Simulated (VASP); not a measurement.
# Te2Pt (P-3m1) in VASP: further runs

Runs on Te2Pt. Level: PBE. Tasks: relaxation of cell and atoms.

All numbers are computed with VASP 6.6.1; they aren't measurements. Logs are shortened: lines on timing, memory, paths and dates and some standing lists are left out, and cuts for length are marked.

**1. Starting point**

Symmetry: P-3m1, No. 164, trigonal system. The conventional cell has a = 4.018 Å, b = 4.018 Å, c = 5.212 Å, α = 90.00°, β = 90.00°, γ = 120.00°. Around Te (site symmetry 3m) lie 3 Pt at 2.66 Å. Pt (site symmetry -3m) has 6 Te at 2.66 Å as nearest neighbours.

**2. Relaxation of cell and atoms, PBE**

INCAR reads:

```
PREC = Accurate ; ENCUT = 520
EDIFF = 1E-6 ; ISMEAR = 0
SIGMA = 0.1 ; LREAL = F
LASPH = T ; NELM = 120
ALGO = Normal ; ISIF = 3
LWAVE = F ; LCHARG = F
GGA = PE ; IBRION = 2
NSW = 90 ; EDIFFG = -0.01
KPAR = 8
```

KPOINTS reads:

```
Automatic mesh
0
Gamma
  10 10 8
```

POSCAR reads:

```
Te2Pt
1.0
    4.0180000800      0.0000000000      0.0000000000
   -2.0090000400      3.4796901400      0.0000000000
    0.0000000000      0.0000000000      5.2119998900
Te Pt
2 1
Direct
    0.3333333300      0.6666666700      0.2500000000
    0.6666666700      0.3333333300      0.7500000000
    0.0000000000      0.0000000000      0.0000000000
```

Potentials or basis: VASP PAW PBE potentials, release 64 (Te, Pt).

On the command line:

```
$ cat potpaw_PBE.64/Te/POTCAR potpaw_PBE.64/Pt/POTCAR > POTCAR
$ mpirun -np 8 vasp_std > vasp.out
```

OUTCAR:

```text
PREC = Accurate
   ENCUT = 520
   EDIFF = 1E-6
   ISMEAR = 0
   LREAL = F
   LASPH = T
   NELM = 120
   ISIF = 3
   GGA = PE
   IBRION = 2
   NSW = 90
   EDIFFG = -0.01

 ion  position               nearest neighbor table
   1  0.333  0.667  0.250-   3 2.66   3 2.66   3 2.66   2 3.49   2 3.49   2 3.49   2 3.49   2 3.49
                             2 3.49
   2  0.667  0.333  0.750-   3 2.66   3 2.66   3 2.66   1 3.49   1 3.49   1 3.49   1 3.49   1 3.49
                             1 3.49
   3  0.000  0.000  0.000-   1 2.66   2 2.66   1 2.66   2 2.66   2 2.66   1 2.66

  LATTYP: Found a hexagonal cell.
 ALAT       =     4.0180000800
 C/A-ratio  =     1.2971627143

  Lattice vectors:

 A1 = (   4.0180000800,   0.0000000000,   0.0000000000)
 A2 = (  -2.0090000400,   3.4796901400,   0.0000000000)
 A3 = (   0.0000000000,   0.0000000000,   5.2119998900)

Analysis of symmetry for initial positions (statically):
=====================================================================
 Subroutine PRICEL returns:
 Original cell was already a primitive cell.

 Routine SETGRP: Setting up the symmetry group for a
 hexagonal supercell.

 Subroutine GETGRP returns: Found 12 space group operations
 (whereof 12 operations were pure point group operations)
 out of a pool of 24 trial point group operations.

The static configuration has the point symmetry D_3d.

Analysis of symmetry for dynamics (positions and initial velocities):
=====================================================================
 Subroutine PRICEL returns:
 Original cell was already a primitive cell.

 Routine SETGRP: Setting up the symmetry group for a
 hexagonal supercell.

 Subroutine GETGRP returns: Found 12 space group operations
 (whereof 12 operations were pure point group operations)
 out of a pool of 24 trial point group operations.

The dynamic configuration has the point symmetry D_3d.

 Subroutine INISYM returns: Found 12 space group operations
 (whereof 12 operations are pure point group operations),
 and found     1 'primitive' translations

----------------------------------------------------------------------------------------

                                     Primitive cell

  volume of cell :      72.8710

  direct lattice vectors                    reciprocal lattice vectors
     4.018000080  0.000000000  0.000000000     0.248880035  0.143690955  0.000000000
    -2.009000040  3.479690140  0.000000000     0.000000000  0.287381910  0.000000000
     0.000000000  0.000000000  5.211999890     0.000000000  0.000000000  0.191864931

  length of vectors
     4.018000080  4.018000079  5.211999890     0.287381910  0.287381910  0.191864931

  position of ions in fractional coordinates (direct lattice)
     0.333333330  0.666666670  0.250000000
     0.666666670  0.333333330  0.750000000
     0.000000000  0.000000000  0.000000000

  ion indices of the primitive-cell ions
   primitive index   ion index
                 1           1
                 2           2
                 3           3

----------------------------------------------------------------------------------------

 KPOINTS: Automatic mesh

Automatic generation of k-mesh.
 Grid dimensions read from file:
 generate k-points for:   10   10    8

 Generating k-lattice:

  Cartesian coordinates                     Fractional coordinates (reciprocal lattice)
     0.024888003  0.014369096  0.000000000     0.100000000  0.000000000  0.000000000
     0.000000000  0.028738191  0.000000000     0.000000000  0.100000000  0.000000000
     0.000000000  0.000000000  0.023983116     0.000000000  0.000000000  0.125000000

  Length of vectors
     0.028738191  0.028738191  0.023983116

  Shift w.r.t. Gamma in fractional coordinates (k-lattice)
     0.000000000  0.000000000  0.000000000

 Subroutine IBZKPT returns following result:
 ===========================================

 Found     94 irreducible k-points:

 Following reciprocal coordinates:
            Coordinates               Weight
  0.000000  0.000000  0.000000      1.000000
[... 38 lines left out ...]
 fundamental gap:      0.0150325166
 Fermi energy:         6.4265301764

 k-point     1 :       0.0000    0.0000    0.0000
  band No.  band energies     occupation
      1      -6.3374      2.00000
      2      -3.8564      2.00000
      3       0.9171      2.00000
      4       1.7996      2.00000
      5       1.7996      2.00000
      6       3.4988      2.00000
      7       3.4988      2.00000
      8       4.2977      2.00000
      9       6.0374      2.00000
     10       6.0374      2.00000
     11       7.2995      0.00000
     12       7.2995      0.00000
     13       7.6243      0.00000
     14       9.5639      0.00000
[... 401 lines left out ...]
      2      -4.5814      2.00000
      3       0.8416      2.00000
      4       2.2859      2.00000
      5       2.4204      2.00000
      6       3.3530      2.00000
      7       3.6809      2.00000
      8       3.6980      2.00000
      9       3.7780      2.00000
     10       3.8007      2.00000
     11       4.2895      2.00000
     12       6.9301      0.00000
     13       8.2232      0.00000
     14       9.8281      0.00000
     15      11.1024      0.00000

 [... further k-points ...]
[... 5 lines left out ...]
  --------------------------------------------------------------------------------------
  -------------------------------------------------------------------------------------
  Total       -4.8194722     -4.8194722     -3.3161137      0.0000000     -0.0000000      0.0000000
  in kB      -89.9684529    -89.9684528    -61.9042095      0.0000000     -0.0000000      0.0000000
  external PRESSURE =     -80.6137051 kB  Pullay stress =       0.0000000 kB
[... 55 lines left out ...]
  FREE ENERGIE OF THE ION-ELECTRON SYSTEM (eV)
  ---------------------------------------------------
  free  energy   TOTEN  =       -13.5699384263 eV

  energy  without entropy=      -13.5618840680  energy(sigma->0) =      -13.56591125

[... ionic steps 4 to 9 ...]

--------------------------------------- Ionic step       10  -------------------------------------------

 number of electron      21.9999999 magnetization

------------------------ aborting loop because EDIFF is reached ----------------------------------------
[... 69 lines left out ...]
--------------------------------------- Ionic step       12  -------------------------------------------

 number of electron      21.9999999 magnetization

 Free energy of the ion-electron system (eV)
  ---------------------------------------------------
  ext. energy  EPLUGINS =         0.00000000
  ---------------------------------------------------
  free energy    TOTEN  =       -13.57260332 eV

  energy without entropy =      -13.56473114  energy(sigma->0) =      -13.56866723

 E-fermi :   7.8930     XC(G=0): -10.2430

 val. band max:        7.8843517693   @ k =  -0.1000   0.4000   0.1250
 cond. band min:       7.9106995391   @ k =  -0.1000   0.3000   0.3750
 fundamental gap:      0.0263477697
 Fermi energy:         7.8930028799

 k-point     1 :       0.0000    0.0000    0.0000
  band No.  band energies     occupation
      1      -5.7415      2.00000
      2      -2.7278      2.00000
      3       1.5252      2.00000
      4       2.4329      2.00000
      5       2.4329      2.00000
      6       4.3138      2.00000
      7       4.3138      2.00000
      8       5.3438      2.00000
      9       7.4170      2.00000
     10       7.4170      2.00000
     11       8.9726      0.00000
     12       8.9726      0.00000
     13       9.1924      0.00000
     14      10.7969      0.00000
[... 401 lines left out ...]
      2      -3.6501      2.00000
      3       1.4389      2.00000
      4       2.9845      2.00000
      5       3.1725      2.00000
      6       4.1910      2.00000
      7       4.5851      2.00000
      8       4.6069      2.00000
      9       4.6816      2.00000
     10       4.8424      2.00000
     11       5.4648      2.00000
     12       8.4110      0.00000
     13       9.9170      0.00000
     14      11.4389      0.00000
     15      12.4170      0.00000

 [... further k-points ...]
[... 5 lines left out ...]
  --------------------------------------------------------------------------------------
  -------------------------------------------------------------------------------------
  Total        0.0020299      0.0020299      0.0253757      0.0000000     -0.0000000     -0.0000000
  in kB        0.0418896      0.0418896      0.5236490      0.0000000     -0.0000000     -0.0000000
  external PRESSURE =       0.2024760 kB  Pullay stress =       0.0000000 kB
[... 18 lines left out ...]
  FREE ENERGIE OF THE ION-ELECTRON SYSTEM (eV)
  ---------------------------------------------------
  free  energy   TOTEN  =       -13.5726033188 eV

  energy  without entropy=      -13.5647311387  energy(sigma->0) =      -13.56866723

 reached required accuracy - stopping structural energy minimisation
```

Run time: 3.4 min. Hardware: 8 MPI ranks of Intel Xeon Platinum 8375C at 2.90GHz (Ice Lake), shared host; peak memory 0.29 GiB.

What came out:

- Free energy: -13.5726 eV
- Relaxed volume: 25.88 Å³/atom
- Relaxed cell: a = 4.087 Å, b = 4.087 Å, c = 5.368 Å, α = 90.00°, β = 90.00°, γ = 120.00°
- Space group after relaxing (to 0.05 Å): P-3m1 (No. 164)
- Energy gained by relaxing: 40.6 meV/atom
- Ionic steps: 12
- Pressure after relaxing: 0.0 GPa
- Band gap on the k mesh: none (metal or under the smearing width)

The path:
```
step  energy change (eV)  largest force (eV/Å)  pressure (GPa)  volume (Å³)
   1              0.0000                0.9291            7.67        72.87
   2              0.1458                0.8875           -8.06        85.83
   3             -0.1193                0.0414           -0.26        77.64
   4             -0.1194                0.0633           -0.07        77.50
   5             -0.1194                0.0779            0.07        77.41
   6             -0.1210                0.0414            0.11        77.39
   7             -0.1217                0.0077            0.15        77.36
   8             -0.1217                0.0422           -0.20        77.66
   9             -0.1218                0.0218            0.00        77.48
  10             -0.1218                0.0226            0.00        77.49
  11             -0.1218                0.0175            0.00        77.53
  12             -0.1219                0.0019            0.02        77.64
```

Final structure:
```
Te Pt
1.0
     4.08664    0.00000    0.00000
    -2.04332    3.53914    0.00000
     0.00000    0.00000    5.36814
Te Pt
2 1
Direct
  0.33333 0.66667 0.25378
  0.66667 0.33333 0.74622
  0.00000 0.00000 0.00000
```

Spin-orbit coupling is left out, which matters for the levels of Pt, Te. Zero-point motion and thermal expansion aren't in these numbers.

**3. Relaxation of cell and atoms, PBE**

This run uses another cell than the first one, of 25.88 Å³/atom, 1.065 times its volume.

INCAR reads:

```
PREC = Accurate ; ENCUT = 520
EDIFF = 1E-7 ; ISMEAR = 0
SIGMA = 0.1 ; LREAL = F
LASPH = T ; NELM = 120
ALGO = Normal ; ISIF = 3
LWAVE = F ; LCHARG = F
GGA = PE ; IBRION = 2
NSW = 60 ; EDIFFG = -0.005
POTIM = 0.3 ; KPAR = 8
```

KPOINTS is that of step 2.

POSCAR reads:

```
Te2Pt                                   
1.0
    4.0866439409      0.0000000000      0.0000000000
   -2.0433219705      3.5391374673      0.0000000000
    0.0000000000     -0.0000000000      5.3681378193
  Te              Pt            
     2     1
Direct
     0.3333333300000021    0.6666666699999979    0.2537768696275832
     0.6666666699999979    0.3333333300000021    0.7462231303724169
     0.0000000000000000    1.0000000000000000    0.0000000000000000
```

Potentials or basis: VASP PAW PBE potentials, release 64 (Te, Pt).

On the command line:

```
$ cat potpaw_PBE.64/Te/POTCAR potpaw_PBE.64/Pt/POTCAR > POTCAR
$ mpirun -np 8 vasp_std > vasp.out
```

Wall time 95 s (8 MPI ranks of Intel Xeon Platinum 8375C at 2.90GHz (Ice Lake), shared host); peak memory 0.29 GiB.

It converged, with:

```
Free energy                            : -13.5735 eV
Relaxed volume                         : 25.90 Å³/atom
Relaxed cell                           : a = 4.085 Å, b = 4.085 Å, c = 5.375 Å, α = 90.00°, β = 90.00°, γ = 120.00°
Space group after relaxing (to 0.05 Å) : P-3m1 (No. 164)
Energy gained by relaxing              : 0.0 meV/atom
Ionic steps                            : 6
Pressure after relaxing                : 0.0 GPa
Band gap on the k mesh                 : none (metal or under the smearing width)
```

Forces on the atoms (eV/Å):
```
Te   0.000  0.000 -0.003
Te   0.000  0.000  0.003
Pt   0.000  0.000  0.000
```

Final structure:
```
Te Pt
1.0
     4.08519    0.00000    0.00000
    -2.04259    3.53788    0.00000
     0.00000    0.00000    5.37509
Te Pt
2 1
Direct
  0.33333 0.66667 0.25362
  0.66667 0.33333 0.74638
  0.00000 0.00000 0.00000
```

Levels at points of the mesh, in eV from the Fermi level:
| k point | band 7 | band 8 | band 9 | band 10 | band 11 | band 12 | band 13 | band 14 | band 15 |
| --- | --- | --- | --- | --- | --- | --- | --- | --- | --- |
| (0.00, 0.00, 0.00) | -3.58 | -2.55 | -0.47 | -0.47 | 1.09 | 1.09 | 1.29 | 2.91 | 3.96 |
| (0.50, 0.00, 0.00) | -3.30 | -3.26 | -3.25 | -3.16 | -2.77 | 0.20 | 2.33 | 3.69 | 5.22 |
| (0.00, 0.00, 0.50) | -3.61 | -2.21 | -1.48 | -1.04 | -1.04 | 2.08 | 2.08 | 4.13 | 5.11 |
| (0.50, 0.00, 0.50) | -3.31 | -3.25 | -3.09 | -2.32 | -0.77 | 0.58 | 1.26 | 3.94 | 4.35 |

The run has no spin-orbit coupling, so splittings on Pt, Te are missing.

**4. Relaxation of cell and atoms, PBE**

INCAR reads:

```
PREC = Accurate ; ENCUT = 520
EDIFF = 1E-6 ; ISMEAR = 0
SIGMA = 0.1 ; LREAL = F
LASPH = T ; NELM = 120
ALGO = Normal ; ISIF = 3
LWAVE = F ; LCHARG = F
GGA = PE ; IBRION = 2
NSW = 90 ; EDIFFG = -0.01
KPAR = 8
```

KPOINTS reads:

```
Automatic mesh
0
Gamma
  6 6 8
```

POSCAR reads:

```
Te2Pt
1.0
    5.9220000000      0.0000000000      0.0000000000
    0.0000000000      6.4150000000      0.0000000000
    0.0000000000      0.0000000000      4.1670000000
Te Pt
4 2
Direct
    0.2696724100      0.8745908000      0.5000000000
    0.7303275900      0.1254092000      0.5000000000
    0.7696724100      0.6254092000      0.0000000000
    0.2303275900      0.3745908000      0.0000000000
    0.5000000000      0.5000000000      0.5000000000
    0.0000000000      0.0000000000      0.0000000000
```

On the command line:

```
$ cat potpaw_PBE.64/Te/POTCAR potpaw_PBE.64/Pt/POTCAR > POTCAR
$ mpirun -np 8 vasp_std > vasp.out
```

Run time: 9.4 min. Hardware: 8 MPI ranks of Intel Xeon Platinum 8375C at 2.90GHz (Ice Lake), shared host; peak memory 0.52 GiB.

The run converged. Its results:

* Free energy: -26.2698 eV
* Energy gained by relaxing: 6.7 meV/atom
* Ionic steps: 13
* Pressure after relaxing: 0.0 GPa
* Band gap on the k mesh: none (metal or under the smearing width)

The path:
| step | energy change (eV) | largest force (eV/Å) | pressure (GPa) | volume (Å³) |
| --- | --- | --- | --- | --- |
| 1 | 0.0000 | 0.0690 | 0.11 | 158.30 |
| 2 | -0.0108 | 0.0629 | -0.03 | 158.72 |
| 3 | -0.0177 | 0.1211 | -0.18 | 159.46 |
| 4 | -0.0242 | 0.1205 | 0.14 | 158.79 |
| 5 | -0.0300 | 0.1213 | 0.78 | 157.42 |
| 6 | -0.0330 | 0.1047 | 0.61 | 157.70 |
| 7 | -0.0374 | 0.0549 | 0.01 | 158.51 |
| 8 | -0.0375 | 0.0483 | -0.07 | 158.62 |
| 9 | -0.0380 | 0.0433 | -0.07 | 158.61 |
| 10 | -0.0392 | 0.0271 | -0.07 | 158.56 |
| 11 | -0.0401 | 0.0069 | -0.04 | 158.46 |
| 12 | -0.0401 | 0.0045 | -0.06 | 158.47 |
| 13 | -0.0401 | 0.0015 | 0.04 | 158.29 |

Final structure:
```cif
data_structure
_symmetry_space_group_name_H-M 'P 1'
_symmetry_Int_Tables_number 1
_cell_length_a 5.6100
_cell_length_b 6.7231
_cell_length_c 4.1969
_cell_angle_alpha 90.000
_cell_angle_beta 90.000
_cell_angle_gamma 90.000
_cell_volume 158.29
loop_
_atom_site_label
_atom_site_type_symbol
_atom_site_fract_x
_atom_site_fract_y
_atom_site_fract_z
_atom_site_occupancy
Te1 Te 0.27014 0.86564 0.50000 1
Te2 Te 0.72986 0.13436 0.50000 1
Te3 Te 0.77014 0.63436 0.00000 1
Te4 Te 0.22986 0.36564 0.00000 1
Pt1 Pt 0.50000 0.50000 0.50000 1
Pt2 Pt 0.00000 0.00000 0.00000 1
```

Levels at points of the mesh, in eV from the Fermi level:
| k point | band 20 | band 21 | band 22 | band 23 | band 24 | band 25 |
| --- | --- | --- | --- | --- | --- | --- |
| (0.00, 0.00, 0.00) | -1.19 | -1.05 | 0.15 | 1.25 | 1.63 | 1.72 |
| (0.50, 0.00, 0.00) | -1.59 | 0.24 | 0.24 | 0.90 | 0.90 | 1.23 |
| (0.00, 0.50, 0.00) | -2.02 | -0.73 | -0.73 | 1.06 | 1.06 | 1.69 |
| (0.50, 0.50, 0.00) | -1.51 | -1.24 | -1.24 | 0.95 | 0.95 | 1.11 |
| (0.00, 0.00, 0.50) | -2.61 | -0.46 | -0.46 | -0.06 | -0.06 | 0.59 |
| (0.50, 0.00, 0.50) | -2.78 | -0.93 | -0.93 | 0.23 | 0.23 | 2.16 |
| (0.00, 0.50, 0.50) | -2.63 | -1.93 | -1.93 | 0.56 | 0.56 | 1.64 |
| (0.50, 0.50, 0.50) | -1.87 | -0.30 | -0.30 | 0.37 | 0.37 | 0.70 |

**5. Relaxation of cell and atoms, PBE**

INCAR reads:

```
PREC = Accurate ; ENCUT = 520
EDIFF = 1E-7 ; ISMEAR = 0
SIGMA = 0.1 ; LREAL = F
LASPH = T ; NELM = 120
ALGO = Normal ; ISIF = 3
LWAVE = F ; LCHARG = F
GGA = PE ; IBRION = 2
NSW = 60 ; EDIFFG = -0.005
POTIM = 0.3 ; KPAR = 8
```

KPOINTS is that of step 4.

POSCAR reads:

```
Te2Pt                                   
1.0
    5.6100085000     -0.0000000000      0.0000000000
   -0.0000000000      6.7230624434      0.0000000000
    0.0000000000      0.0000000000      4.1969057639
  Te              Pt            
     4     2
Direct
     0.2701386312716043    0.8656353597959924    0.5000000000000000
     0.7298613687283956    0.1343646402040075    0.5000000000000000
     0.7701386312716044    0.6343646402040076    0.0000000000000000
     0.2298613687283957    0.3656353597959925    0.0000000000000000
     0.5000000000000000    0.5000000000000000    0.5000000000000000
     0.0000000000000000    0.0000000000000000    0.0000000000000000
```

On the command line:

```
$ cat potpaw_PBE.64/Te/POTCAR potpaw_PBE.64/Pt/POTCAR > POTCAR
$ mpirun -np 8 vasp_std > vasp.out
```

Wall time 2.8 min (8 MPI ranks of Intel Xeon Platinum 8375C at 2.90GHz (Ice Lake), shared host); peak memory 0.49 GiB.

It converged, with:

- Free energy: -26.2698 eV
- Relaxed volume: 26.40 Å³/atom
- Relaxed cell: a = 5.611 Å, b = 6.724 Å, c = 4.197 Å, α = 90.00°, β = 90.00°, γ = 90.00°
- Space group after relaxing (to 0.05 Å): Pnnm (No. 58)
- Energy gained by relaxing: 0.0 meV/atom
- Ionic steps: 3
- Pressure after relaxing: 0.0 GPa
- Band gap on the k mesh: none (metal or under the smearing width)

Final structure:
```
CELL_PARAMETERS angstrom
5.61119 0.00000 0.00000
0.00000 6.72419 0.00000
0.00000 0.00000 4.19741
ATOMIC_POSITIONS crystal
Te 0.27014 0.86563 0.50000
Te 0.72986 0.13437 0.50000
Te 0.77014 0.63437 0.00000
Te 0.22986 0.36563 0.00000
Pt 0.50000 0.50000 0.50000
Pt 0.00000 0.00000 0.00000
```

Levels at points of the mesh, in eV from the Fermi level:
| k point | band 19 | band 20 | band 21 | band 22 | band 23 | band 24 | band 25 | band 26 |
| --- | --- | --- | --- | --- | --- | --- | --- | --- |
| (0.00, 0.00, 0.00) | -2.60 | -1.19 | -1.05 | 0.15 | 1.25 | 1.63 | 1.71 | 1.98 |
| (0.50, 0.00, 0.00) | -1.59 | -1.59 | 0.24 | 0.24 | 0.90 | 0.90 | 1.23 | 1.23 |
| (0.00, 0.50, 0.00) | -2.02 | -2.02 | -0.73 | -0.73 | 1.06 | 1.06 | 1.69 | 1.69 |
| (0.50, 0.50, 0.00) | -1.51 | -1.51 | -1.24 | -1.24 | 0.95 | 0.95 | 1.10 | 1.10 |
| (0.00, 0.00, 0.50) | -2.60 | -2.60 | -0.46 | -0.46 | -0.06 | -0.06 | 0.59 | 0.59 |
| (0.50, 0.00, 0.50) | -2.78 | -2.78 | -0.93 | -0.93 | 0.23 | 0.23 | 2.16 | 2.16 |
| (0.00, 0.50, 0.50) | -2.62 | -2.62 | -1.93 | -1.93 | 0.56 | 0.56 | 1.64 | 1.64 |
| (0.50, 0.50, 0.50) | -1.87 | -1.87 | -0.30 | -0.30 | 0.37 | 0.37 | 0.70 | 0.70 |

Spin-orbit coupling is left out, which matters for the levels of Pt, Te.
